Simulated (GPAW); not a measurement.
# Ti (P6/mmm) in GPAW: equation of state with LDA

Aim: the equation of state of Ti with LDA.

Program: GPAW 26.7.0. These are calculated values, not measurements. Logs are shortened: lines on timing, memory, paths and dates and some standing lists are left out, and cuts for length are marked. The log counts tension as positive stress, the text compression.

**1. Starting point**

It takes space group P6/mmm (No. 191, hexagonal). Conventional cell: a = 4.567 Å, b = 4.567 Å, c = 2.826 Å, α = 90.00°, β = 90.00°, γ = 120.00°. Ti (site symmetry -6m2) has 11 Ti at 2.64 to 2.99 Å as nearest neighbours. Around Ti (site symmetry 6/mmm) lie 14 Ti at 2.83 to 2.99 Å.

This isn't the form of Ti at room conditions, which is hcp.

**2. Equation of state, LDA**

run.py

```python
from ase import Atoms
from ase.eos import EquationOfState
from ase.io import Trajectory
from ase.units import GPa
from gpaw import GPAW, PW

atoms = Atoms(['Ti', 'Ti', 'Ti'],
              cell=[[4.5673748306, 0.0, 0.0],
                    [-2.2836874153, 3.9554626319, 0.0],
                    [0.0, 0.0, 2.82624427]],
              scaled_positions=[[0.6666666667, 0.3333333333, 0.5],
                                [0.3333333333, 0.6666666667, 0.5],
                                [0.0, 0.0, 0.0]],
              pbc=True)

traj = Trajectory('eos.traj', 'w')
volumes, energies = [], []
for x in [0.94, 0.96, 0.98, 1.0, 1.02, 1.04, 1.06]:
    a = atoms.copy()
    a.set_cell(atoms.cell * x**(1 / 3), scale_atoms=True)
    calc = GPAW(mode=PW(600),
                xc='LDA',
                kpts={'size': (6, 6, 8), 'gamma': True},
                occupations={'name': 'fermi-dirac', 'width': 0.05},
                nbands=34,
                convergence={'density': 1e-05, 'energy': 1e-05},
                maxiter=150,
                txt=f'eos-{x:.2f}.txt')
    a.calc = calc
    energies.append(a.get_potential_energy(force_consistent=True))
    volumes.append(a.get_volume())
    p = -a.get_stress()[:3].mean() / GPa
    calc.write(f'eos-{x:.2f}.gpw')
    traj.write(a)
    print(f'{x:.2f} {volumes[-1]:10.4f} A^3 {energies[-1]:14.6f} eV {p:9.3f} GPa', flush=True)

v0, e0, B = EquationOfState(volumes, energies, eos='birchmurnaghan').fit()
print(f'V0 = {v0:.4f} A^3, E0 = {e0:.6f} eV, B0 = {B / GPa:.2f} GPa')
```

Potentials or basis: the program's PAW data sets (release 1.2.1) made for this functional, pw.

Command:

```
$ OMP_NUM_THREADS=1 python run.py
```

Standard output:

```text
__  _  _
 | _ |_)|_||  |
 |__||  | ||/\| - 26.7.0

Input parameters:
  mode=PW(ecut=600.0),
  convergence={'density': 1e-05, 'energy': 1e-05},
  kpts=MonkhorstPack(size=(6, 6, 8), gamma=True),
  maxiter=150,
  nbands=34,
  occupations=Occupations(name='fermi-dirac', width=0.05),
  xc=XC(name='LDA')

Diagonalizing LCAO Hamiltonian
Converting LCAO to pw mode

         Ti
             Ti

       Ti

Atoms  # Å, Bohr magnetons
|   | symbol |         x |        y |        z |    initial magnetic moments |
|---|--------|-----------|----------|----------|-----------------------------|
| 0 |     Ti |  2.237068 | 1.291572 | 1.384275 | ( 0.0000,  0.0000,  0.0000) |
| 1 |     Ti | -0.000000 | 2.583144 | 1.384275 | ( 0.0000,  0.0000,  0.0000) |
| 2 |     Ti |  0.000000 | 0.000000 | 0.000000 | ( 0.0000,  0.0000,  0.0000) |

Unit cell  # Å
| periodic |         x |        y |        z |  lengths |     angles |
|----------|-----------|----------|----------|----------|------------|
|      yes |  4.474137 | 0.000000 | 0.000000 | 4.474137 |  90.000000 |
|      yes | -2.237068 | 3.874716 | 0.000000 | 4.474137 |  90.000000 |
|      yes |  0.000000 | 0.000000 | 2.768550 | 2.768550 | 120.000000 |

Number of symmetries: 24
Symmetry operations  # r_c * U_cc + t_c -> r_c
|    | kind |            matrix            |
|----|------|------------------------------|
|  0 |  σ   |  1, 1, 0,  0,-1, 0,  0, 0, 1 |
|  1 |  C2  |  1, 1, 0,  0,-1, 0,  0, 0,-1 |
|  2 |  C6  |  1, 1, 0, -1, 0, 0,  0, 0, 1 |
|  3 |  S6  |  1, 1, 0, -1, 0, 0,  0, 0,-1 |
|  4 |  E   |  1, 0, 0,  0, 1, 0,  0, 0, 1 |
|  5 |  σ   |  1, 0, 0,  0, 1, 0,  0, 0,-1 |
|  6 |  σ   |  1, 0, 0, -1,-1, 0,  0, 0, 1 |
|  7 |  C2  |  1, 0, 0, -1,-1, 0,  0, 0,-1 |
|  8 |  σ   |  0, 1, 0,  1, 0, 0,  0, 0, 1 |
|  9 |  C2  |  0, 1, 0,  1, 0, 0,  0, 0,-1 |
| 10 |  C3  |  0, 1, 0, -1,-1, 0,  0, 0, 1 |
| 11 |  S3  |  0, 1, 0, -1,-1, 0,  0, 0,-1 |
| 12 |  C6  |  0,-1, 0,  1, 1, 0,  0, 0, 1 |
| 13 |  S6  |  0,-1, 0,  1, 1, 0,  0, 0,-1 |
| 14 |  σ   |  0,-1, 0, -1, 0, 0,  0, 0, 1 |
| 15 |  C2  |  0,-1, 0, -1, 0, 0,  0, 0,-1 |
| 16 |  σ   | -1, 0, 0,  1, 1, 0,  0, 0, 1 |
| 17 |  C2  | -1, 0, 0,  1, 1, 0,  0, 0,-1 |
| 18 |  C2  | -1, 0, 0,  0,-1, 0,  0, 0, 1 |
| 19 |  i   | -1, 0, 0,  0,-1, 0,  0, 0,-1 |
| 20 |  C3  | -1,-1, 0,  1, 0, 0,  0, 0, 1 |
| 21 |  S3  | -1,-1, 0,  1, 0, 0,  0, 0,-1 |
| 22 |  σ   | -1,-1, 0,  0, 1, 0,  0, 0, 1 |
| 23 |  C2  | -1,-1, 0,  0, 1, 0,  0, 0,-1 |

BZ-sampling:
  Number of BZ points: 288
  Number of IBZ points: 35

  Monkhorst-Pack size: [6, 6, 8]
  Monkhorst-Pack shift: [0.08333333333333333, 0.08333333333333333, 0.0625]

K-points  # in reciprocal-cell coordinates
|     |                                coordinates |     weight |
|-----|--------------------------------------------|------------|
|   0 | (  0.00000000,   0.00000000,   0.00000000) | 0.00347222 |
|   1 | (  0.00000000,   0.00000000,   0.12500000) | 0.00694444 |
|   2 | (  0.00000000,   0.00000000,   0.25000000) | 0.00694444 |
|   3 | (  0.00000000,   0.00000000,   0.37500000) | 0.00694444 |
|   4 | (  0.00000000,   0.00000000,   0.50000000) | 0.00347222 |
|   5 | (  0.16666667,   0.00000000,   0.00000000) | 0.02083333 |
|   6 | (  0.16666667,   0.00000000,   0.12500000) | 0.04166667 |
|   7 | (  0.16666667,   0.00000000,   0.25000000) | 0.04166667 |
|   8 | (  0.16666667,   0.00000000,   0.37500000) | 0.04166667 |
|   9 | (  0.16666667,   0.00000000,   0.50000000) | 0.02083333 |
| ... |                                            |            |
|  34 | (  0.50000000,   0.50000000,   0.50000000) | 0.01041667 |

Plane wave coefficients: 1625
Cutoff: 600.0 eV

Spin-components: 1 (collinear spins)
Bands:           34
Projectors:      18
Spin-degeneracy: 2
Datatype:        complex128

Parallelization:
  kpt:    1
  domain: 1
  band:   1

Density:
  Valence electrons: 36.0
  Components: 1
  Grid points: [27 27 16]
  Charge: 0.0  # |e|

Potential:
  Grid points: [27 27 16]

species:
  Ti:
    name:    Titanium
    Z:       22.0
    valence: 12
    core:    10
    charge:  0.0  # [|e|]
    compensation charges:
      type: gauss
      rc: 0.38  # [Å]
      lmax: 2
    cutoffs:
      filter: 2.23  # [Å]
      core: 1.02  # [Å]
    projectors
    | kind |    occ | energy [eV] | rcut [Å] |
    |------|--------|-------------|----------|
    |   3s |  2.000 |     -62.257 |    1.270 |
    |   4s |  2.000 |      -4.593 |    1.270 |
    |   3p |  6.000 |     -38.791 |    1.058 |
    |   4p |  0.000 |      -1.536 |    1.058 |
    |   3d |  2.000 |      -4.463 |    1.058 |
    |    d |        |      22.748 |    1.058 |

    Using partial waves for Ti as LCAO basis

Reference energy: -69521.847178  # eV

eigensolver:
  PPCG
  Converge bands: occupied
  niter=2

density mixing:
  MSR1-Mixer
  Pratt-step length: 0.05
  Maximum mixing coefficient: 0.75
  Old densities: 10
  SVD Regularization: 0.005
  Good broyden scale: 1.0
  Trust region scale: 1.0
  Backstep threshold: 4.0
  History deletion threshold: 6.0
  Fourier metric: weight=20.0, sigma=0.015

occupation numbers:
  Fermi-Dirac:
    width: 0.0500  # eV

poisson solver:
  ecut: 4800.0  # eV

xc functional:
  name: None

convergence criteria:
- Maximum integral of absolute [dens]ity change: 1e-05 electrons / valence electron
- Maximum [total energy] change in last 3 cyles: 1e-05 eV / valence electron
- Maximum integral of absolute [eigenst]ate change: 4e-08 eV^2 / valence electron
maximum number of iterations: 150

SCF iterations
|iter     | |      energy | eigst |  dens |
|---------|-|-------------|-------|-------|
|iter:   1| |  -23.124525 | -0.05 |       |
|iter:   2| |  -22.966189 | -2.40 | -1.28 |
|iter:   3| |  -22.930916 | -1.10 | -1.31 |
|iter:   4| |  -22.468599 | -1.93 | -1.28 |
|iter:   5| |  -22.433553 | -2.97 | -1.72 |
|iter:   6| |  -22.454675 | -2.90 | -2.05 |
|iter:   7| |  -22.440281 | -3.41 | -2.01 |
|iter:   8| |  -22.440453 | -4.60 | -2.93 |
|iter:   9| |  -22.440470c| -6.64 | -3.86 |
|iter:  10| |  -22.440475c| -7.24 | -4.27 |
|iter:  11| |  -22.440475c| -8.05c| -5.17c|

Converged in 11 steps
Energy contributions relative to reference atoms: (reference = -69521.847178)

Energy contributions:
  Kinetic:          19.956360
  Coulomb:         -16.975381
  Zero:             -0.037265
  External:          0.000000
  Xc:              -25.369658
  Entropy:          -0.029061
  Spinorbit:         0.000000
  ----------------------------
  Free energy:     -22.455005
  Extrapolated:    -22.440475

dipole moment: (-7.158434, -12.398772, -8.859130)  # |e|*Ang

Fermi level: 9.029
Eigenvalues  # (at kpt = [0.000, 0.000, 0.000])
| band index |      eig [eV] | occ [0-2] |
|------------|---------------|-----------|
|          0 |       -47.112 |     2.000 |
|        ... |               |           |
|         11 |       -22.979 |     2.000 |
|         12 |         2.889 |     2.000 |
|         13 |         6.883 |     2.000 |
|         14 |         8.320 |     2.000 |
|         15 |         8.320 |     2.000 |
|         16 |         8.431 |     2.000 |
[... 8 lines left out ...]
|         25 |        11.028 |     0.000 |
|         26 |        13.079 |     0.000 |
|        ... |               |           |
|         33 |        19.217 |     0.000 |

No gap
No difference between direct/indirect transitions

Stress tensor  # eV/Ang^3
|        x |        y |        z |
|----------|----------|----------|
| 0.010337 | 0.000000 | 0.000000 |
| 0.000000 | 0.010337 | 0.000000 |
| 0.000000 | 0.000000 | 0.005803 |

# Writing to eos-0.94.gpw (mode='')
```

Run time: 9.1 min. Hardware: 1 thread of AMD EPYC 7R43 (Zen 3), shared host; peak memory 0.26 GiB.

Results:

* Equilibrium volume: 15.94 Å³/atom (rough: see the caveat)
* Bulk modulus at fixed shape and positions: 127 GPa (rough)

Energy against volume, from the lowest point:
```csv
volume (Å³/atom),energy (meV/atom)
15.999,0.00
16.339,3.81
16.679,12.63
17.020,26.24
17.360,44.06
17.701,65.85
18.041,91.01
```

Caveat: the minimum lies near or beyond the end of the volumes run; the cell was scaled at fixed shape and fractional positions, which overstates the stiffness of a crystal with free parameters, most of all of layers and chains.
